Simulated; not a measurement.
# PbS (Galena) (Fm-3m): a series of runs, part 2 of 2

Earlier steps stand in the parts before.

**4. Single point, PBE, 25.04 Å³/atom (volume scaled by 0.96)**

The input, input.yaml:

```yaml
crystal:
  lattice:
    - [0.0, 2.9256673838, 2.9256673838]
    - [2.9256673838, 0.0, 2.9256673838]
    - [2.9256673838, 2.9256673838, 0.0]
  atoms:
    - { symbol: Pb, position: [0.0, 0.0, 0.0] }
    - { symbol: S, position: [0.5, 0.5, 0.5] }
hamiltonian:
  xc: pbe
  pseudopotentials: { kind: paw, partial_waves: polarizable }
kpoints:
  mp_grid: { grid: [8, 8, 8] }
scf:
  occupations: { method: fermi_dirac, width: 0.05 }
output:
  forces: true
  stress: true
  eigenvalues: true
```

Launch:

```sh
> dft run input.yaml --threads 2 --pin off --max-ram 5120MiB --backend cpu --events-out ev --progress --plain --runs-dir out
```

Wall time 0.67 s (2 threads of Arm Neoverse V2, shared host); peak memory 0.34 GiB.

The run converged. Its results:

```
Free energy            : -12809.5114 eV
Pressure               : 5.0 GPa
Band gap on the k mesh : 0.20 eV, direct
```

Caveat: spin-orbit coupling is left out, which as a rule narrows the gap of such compounds by several tenths of an eV.

**5. Single point, PBE, 25.56 Å³/atom (volume scaled by 0.98)**

Changes to input.yaml since step 4:

```diff
@@ -2,5 +2,5 @@
   lattice:
-    - [0.0, 2.9256673838, 2.9256673838]
-    - [2.9256673838, 0.0, 2.9256673838]
-    - [2.9256673838, 2.9256673838, 0.0]
+    - [0.0, 2.9458450378, 2.9458450378]
+    - [2.9458450378, 0.0, 2.9458450378]
+    - [2.9458450378, 2.9458450378, 0.0]
   atoms:
```

Launch:

```sh
> dft run input.yaml --threads 2 --pin off --max-ram 5120MiB --backend cpu --events-out ev --progress --plain --runs-dir out
```

It took 0.67 s on 2 threads of Arm Neoverse V2, shared host; peak memory 0.34 GiB.

The run converged. Its results:

| Property | Result |
| --- | --- |
| Free energy | -12809.5391 eV |
| Pressure | 3.5 GPa |
| Band gap on the k mesh | 0.28 eV, direct |

Caveat: spin-orbit coupling is left out, which as a rule narrows the gap of such compounds by several tenths of an eV.

**6. Single point, PBE, 26.09 Å³/atom**

Changes to input.yaml since step 5:

```diff
@@ -2,5 +2,5 @@
   lattice:
-    - [0.0, 2.9458450378, 2.9458450378]
-    - [2.9458450378, 0.0, 2.9458450378]
-    - [2.9458450378, 2.9458450378, 0.0]
+    - [0.0, 2.96575, 2.96575]
+    - [2.96575, 0.0, 2.96575]
+    - [2.96575, 2.96575, 0.0]
   atoms:
```

Potentials or basis: built-in PAW polarizable.

Launch:

```sh
> dft run input.yaml --threads 2 --pin off --max-ram 5120MiB --backend cpu --events-out ev --progress --plain --runs-dir out
```

Run time: 0.69 s. Hardware: 2 threads of Arm Neoverse V2, shared host; peak memory 0.34 GiB.

It converged, with:

| Property | Result |
| --- | --- |
| Free energy | -12809.5577 eV |
| Pressure | 2.2 GPa |
| Band gap on the k mesh | 0.36 eV, direct |

Caveat: spin-orbit coupling is left out, which as a rule narrows the gap of such compounds by several tenths of an eV.

**7. Single point, PBE, 26.61 Å³/atom (volume scaled by 1.02)**

Changes to input.yaml since step 6:

```diff
@@ -2,5 +2,5 @@
   lattice:
-    - [0.0, 2.96575, 2.96575]
-    - [2.96575, 0.0, 2.96575]
-    - [2.96575, 2.96575, 0.0]
+    - [0.0, 2.9853913009, 2.9853913009]
+    - [2.9853913009, 0.0, 2.9853913009]
+    - [2.9853913009, 2.9853913009, 0.0]
   atoms:
```

Launch:

```sh
> dft run input.yaml --threads 2 --pin off --max-ram 5120MiB --backend cpu --events-out ev --progress --plain --runs-dir out
```

Run time: 0.68 s. Hardware: 2 threads of Arm Neoverse V2, shared host; peak memory 0.34 GiB.

Results (log left out):

| Quantity | Value |
| --- | --- |
| Free energy | -12809.5683 eV |
| Pressure | 1.0 GPa |
| Band gap on the k mesh | 0.43 eV, direct |

Caveat: spin-orbit coupling is left out, which as a rule narrows the gap of such compounds by several tenths of an eV.

**8. Single point, PBE, 27.13 Å³/atom (volume scaled by 1.04)**

Changes to input.yaml since step 7:

```diff
@@ -2,5 +2,5 @@
   lattice:
-    - [0.0, 2.9853913009, 2.9853913009]
-    - [2.9853913009, 0.0, 2.9853913009]
-    - [2.9853913009, 2.9853913009, 0.0]
+    - [0.0, 3.0047775019, 3.0047775019]
+    - [3.0047775019, 0.0, 3.0047775019]
+    - [3.0047775019, 3.0047775019, 0.0]
   atoms:
```

Launch:

```sh
> dft run input.yaml --threads 2 --pin off --max-ram 5120MiB --backend cpu --events-out ev --progress --plain --runs-dir out
```

Run time: 0.7 s. Hardware: 2 threads of Arm Neoverse V2, shared host; peak memory 0.34 GiB.

It converged, with:

```yaml
Free_energy: -12809.5716 eV
Pressure: 0.0 GPa
Band_gap_on_the_k_mesh: 0.49 eV, direct
```

Caveat: spin-orbit coupling is left out, which as a rule narrows the gap of such compounds by several tenths of an eV.

**9. Single point, PBE, 27.65 Å³/atom (volume scaled by 1.06)**

Changes to input.yaml since step 8:

```diff
@@ -2,5 +2,5 @@
   lattice:
-    - [0.0, 3.0047775019, 3.0047775019]
-    - [3.0047775019, 0.0, 3.0047775019]
-    - [3.0047775019, 3.0047775019, 0.0]
+    - [0.0, 3.0239167281, 3.0239167281]
+    - [3.0239167281, 0.0, 3.0239167281]
+    - [3.0239167281, 3.0239167281, 0.0]
   atoms:
@@ -19 +19,5 @@
   eigenvalues: true
+  write_density: true
+  write_potential: true
+  elf: true
+  volumetric_format: npy
```

Potentials or basis: built-in PAW polarizable.

Launch:

```sh
> dft run input.yaml --threads 2 --pin off --max-ram 5120MiB --backend cpu --events-out ev --progress --plain --runs-dir out
```

It took 0.87 s on 2 threads of Arm Neoverse V2, shared host; peak memory 0.35 GiB.

Results (log left out):

| Property | Result |
| --- | --- |
| Free energy | -12809.5682 eV |
| Pressure | -1.0 GPa |
| Band gap on the k mesh | 0.55 eV, direct |

Caveat: spin-orbit coupling is left out, which as a rule narrows the gap of such compounds by several tenths of an eV.

**10. Equation of state, PBE**

Potentials or basis: built-in PAW polarizable.

This step only gathers the single runs of the series.

Results:

| Quantity | Value |
| --- | --- |
| Equilibrium volume | 27.12 Å³/atom |
| Bulk modulus | 53 GPa |
| Pressure derivative of the bulk modulus | 4.1 |

Energy against volume, from the lowest point:
| volume (Å³/atom) | energy (meV/atom) |
| --- | --- |
| 24.521 | 48.79 |
| 25.042 | 30.06 |
| 25.564 | 16.25 |
| 26.086 | 6.92 |
| 26.607 | 1.63 |
| 27.129 | 0.00 |
| 27.651 | 1.67 |

Spin-orbit coupling is left out, which matters for the levels of Pb. PBE usually gives volumes a little too large and moduli too small.
